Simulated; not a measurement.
**Orbital-resolved density of states of MnRh**

```xyz
2
Lattice="3.0440 0.0000 0.0000 0.0000 3.0440 0.0000 0.0000 0.0000 3.0440" Properties=species:S:1:pos:R:3 pbc="T T T"
Mn    0.0000    0.0000    0.0000
Rh    1.5220    1.5220    1.5220
```

Atom numbers follow the list: Mn1, Rh2.

The cell is COD entry 1522186, as deposited and not checked against the literature; nothing was relaxed.

The magnetic state is the one reached from the start moments; no search over orders was made, so it needn't be the ground state.

The calculation used DFT, PBE, all-electron LAPW, scalar-relativistic.

Numerical set-up: a Γ-centred 11×11×11 k mesh, Fermi–Dirac smearing of 0.03 eV, basis error target 0.25 meV/atom, spin-polarised from start moments Mn1 4 μB, ending with a cell moment of 4.06 μB.

States per eV for one atom of each kind, in 0.4 eV bins named by their centres, from the Fermi level, projected on a minimal set of Löwdin-orthogonalised atomic shells; orbitals are real harmonics on the Cartesian axes, equal curves share a column, and empty bins are left out, as is all above 7.5 eV, near the top of the computed bands.

Mn1 3d:

```
# E all all_up all_dn dz2_up=dx2-y2_up dz2_dn=dx2-y2_dn dxz_up=dyz_up=dxy_up dxz_dn=dyz_dn=dxy_dn
-5.9 0.01 0.01 0.00 0.00 0.00 0.00 0.00
-5.5 0.04 0.03 0.00 0.01 0.00 0.00 0.00
-5.1 0.21 0.20 0.01 0.07 0.00 0.02 0.00
-4.7 0.52 0.48 0.03 0.14 0.01 0.07 0.00
-4.3 0.69 0.63 0.06 0.19 0.02 0.08 0.01
-3.9 0.80 0.67 0.14 0.12 0.03 0.14 0.02
-3.5 1.22 0.97 0.25 0.11 0.08 0.25 0.03
-3.1 1.05 0.88 0.18 0.09 0.05 0.23 0.03
-2.7 1.70 1.41 0.29 0.15 0.03 0.37 0.08
-2.3 0.90 0.63 0.27 0.09 0.01 0.15 0.08
-1.9 0.89 0.59 0.29 0.09 0.01 0.14 0.09
-1.5 1.49 1.23 0.26 0.37 0.02 0.16 0.07
-1.1 2.37 2.14 0.23 0.72 0.02 0.23 0.06
-0.7 1.24 0.94 0.29 0.24 0.02 0.16 0.09
-0.3 0.64 0.56 0.08 0.05 0.01 0.16 0.02
0.1 0.59 0.56 0.03 0.02 0.01 0.17 0.01
0.5 0.32 0.16 0.16 0.00 0.06 0.05 0.01
0.9 1.54 0.07 1.48 0.00 0.16 0.02 0.39
1.3 2.11 0.04 2.07 0.00 0.39 0.01 0.43
1.7 1.83 0.04 1.79 0.00 0.56 0.01 0.22
2.1 1.20 0.04 1.16 0.00 0.26 0.01 0.22
2.5 1.95 0.03 1.92 0.00 0.46 0.01 0.33
2.9 0.30 0.02 0.27 0.00 0.03 0.01 0.07
3.3 0.29 0.02 0.27 0.00 0.08 0.01 0.04
3.7 0.21 0.02 0.20 0.00 0.05 0.00 0.03
4.1 0.15 0.01 0.14 0.00 0.03 0.00 0.02
4.5 0.11 0.01 0.10 0.00 0.02 0.00 0.02
4.9 0.08 0.01 0.07 0.00 0.01 0.00 0.02
5.3 0.06 0.01 0.06 0.00 0.01 0.00 0.01
5.7 0.04 0.00 0.04 0.00 0.01 0.00 0.01
6.1 0.03 0.00 0.03 0.00 0.01 0.00 0.01
6.5 0.02 0.00 0.02 0.00 0.00 0.00 0.00
6.9 0.01 0.00 0.01 0.00 0.00 0.00 0.00
7.3 0.01 0.01 0.01 0.00 0.00 0.00 0.00
```

Rh2 4d:

```
# E all all_up all_dn dz2_up=dx2-y2_up dz2_dn=dx2-y2_dn dxz_up=dyz_up=dxy_up dxz_dn=dyz_dn=dxy_dn
-6.3 0.01 0.01 0.00 0.00 0.00 0.00 0.00
-5.9 0.02 0.01 0.01 0.00 0.00 0.00 0.00
-5.5 0.09 0.08 0.01 0.01 0.00 0.02 0.00
-5.1 0.44 0.41 0.03 0.06 0.01 0.10 0.01
-4.7 1.03 0.80 0.23 0.22 0.02 0.12 0.06
-4.3 1.31 0.80 0.51 0.27 0.03 0.08 0.15
-3.9 1.65 0.95 0.70 0.13 0.18 0.23 0.11
-3.5 2.30 1.08 1.22 0.17 0.39 0.25 0.15
-3.1 1.93 0.76 1.17 0.10 0.27 0.19 0.21
-2.7 2.37 0.97 1.40 0.12 0.20 0.24 0.34
-2.3 1.59 0.35 1.23 0.05 0.17 0.08 0.30
-1.9 1.83 0.29 1.54 0.05 0.16 0.06 0.41
-1.5 1.91 0.97 0.95 0.18 0.14 0.20 0.23
-1.1 1.98 1.35 0.63 0.36 0.08 0.21 0.15
-0.7 1.14 0.99 0.15 0.30 0.06 0.13 0.01
-0.3 1.18 1.11 0.07 0.30 0.03 0.17 0.00
0.1 0.73 0.71 0.01 0.05 0.00 0.20 0.00
0.5 0.30 0.19 0.12 0.01 0.05 0.06 0.00
0.9 0.74 0.08 0.66 0.00 0.31 0.02 0.02
1.3 0.58 0.07 0.51 0.02 0.19 0.01 0.04
1.7 0.53 0.08 0.45 0.02 0.15 0.01 0.05
2.1 0.27 0.07 0.20 0.02 0.03 0.01 0.05
2.5 0.34 0.05 0.28 0.01 0.01 0.01 0.09
2.9 0.11 0.04 0.07 0.01 0.00 0.01 0.02
3.3 0.08 0.03 0.04 0.01 0.00 0.01 0.01
3.7 0.06 0.03 0.04 0.01 0.00 0.01 0.01
4.1 0.05 0.02 0.03 0.00 0.00 0.00 0.01
4.5 0.04 0.02 0.03 0.00 0.00 0.00 0.01
4.9 0.03 0.01 0.02 0.00 0.00 0.00 0.01
5.3 0.02 0.01 0.02 0.00 0.00 0.00 0.00
5.7 0.02 0.01 0.01 0.00 0.00 0.00 0.00
6.1 0.01 0.00 0.01 0.00 0.00 0.00 0.00
6.5 0.01 0.00 0.01 0.00 0.00 0.00 0.00
7.3 0.01 0.01 0.00 0.00 0.00 0.00 0.00
```

Mn1 4s:

```
# E all all_up all_dn
-7.5 0.02 0.01 0.00
-7.1 0.04 0.03 0.01
-6.7 0.07 0.04 0.03
-6.3 0.09 0.05 0.04
-5.9 0.11 0.07 0.05
-5.5 0.16 0.10 0.06
-5.1 0.26 0.19 0.07
-4.7 0.28 0.15 0.13
-4.3 0.27 0.09 0.18
-3.9 0.07 0.01 0.06
-3.5 0.10 0.01 0.09
-3.1 0.05 0.02 0.03
-2.7 0.09 0.08 0.01
-2.3 0.05 0.05 0.01
-1.9 0.06 0.02 0.03
-1.5 0.07 0.01 0.06
-1.1 0.11 0.02 0.09
-0.7 0.12 0.05 0.08
-0.3 0.09 0.06 0.03
0.1 0.07 0.06 0.01
0.5 0.03 0.03 0.00
0.9 0.06 0.03 0.03
1.3 0.05 0.03 0.02
1.7 0.05 0.05 0.01
2.1 0.05 0.05 0.01
2.5 0.06 0.05 0.01
2.9 0.06 0.05 0.02
3.3 0.11 0.04 0.06
3.7 0.11 0.04 0.06
4.1 0.09 0.04 0.06
4.5 0.08 0.03 0.05
4.9 0.07 0.03 0.04
5.3 0.06 0.02 0.04
5.7 0.05 0.02 0.03
6.1 0.04 0.01 0.03
6.5 0.03 0.01 0.02
6.9 0.02 0.01 0.01
7.3 0.04 0.03 0.01
```

Rh2 5s:

```
# E all all_up all_dn
-7.5 0.02 0.02 0.00
-7.1 0.05 0.03 0.02
-6.7 0.08 0.04 0.03
-6.3 0.10 0.06 0.05
-5.9 0.13 0.07 0.06
-5.5 0.17 0.10 0.07
-5.1 0.23 0.13 0.09
-4.7 0.27 0.14 0.13
-4.3 0.24 0.09 0.15
-3.9 0.11 0.03 0.08
-3.5 0.13 0.03 0.10
-3.1 0.09 0.04 0.05
-2.7 0.12 0.08 0.04
-2.3 0.09 0.04 0.04
-1.9 0.08 0.02 0.06
-1.5 0.09 0.03 0.06
-1.1 0.06 0.01 0.04
-0.7 0.05 0.02 0.03
-0.3 0.05 0.03 0.02
0.1 0.04 0.03 0.01
0.5 0.03 0.03 0.00
0.9 0.07 0.03 0.04
1.3 0.09 0.06 0.04
1.7 0.18 0.08 0.10
2.1 0.12 0.08 0.04
2.5 0.10 0.07 0.03
2.9 0.09 0.06 0.02
3.3 0.09 0.06 0.03
3.7 0.09 0.05 0.04
4.1 0.09 0.04 0.04
4.5 0.08 0.04 0.04
4.9 0.07 0.03 0.04
5.3 0.06 0.02 0.04
5.7 0.05 0.02 0.03
6.1 0.04 0.01 0.03
6.5 0.03 0.01 0.02
6.9 0.02 0.00 0.01
7.3 0.08 0.07 0.01
```

Timing: the run behind this (2 atoms in its input) needed 42 s (wall time) on one thread (processor not recorded). The program was a development build.
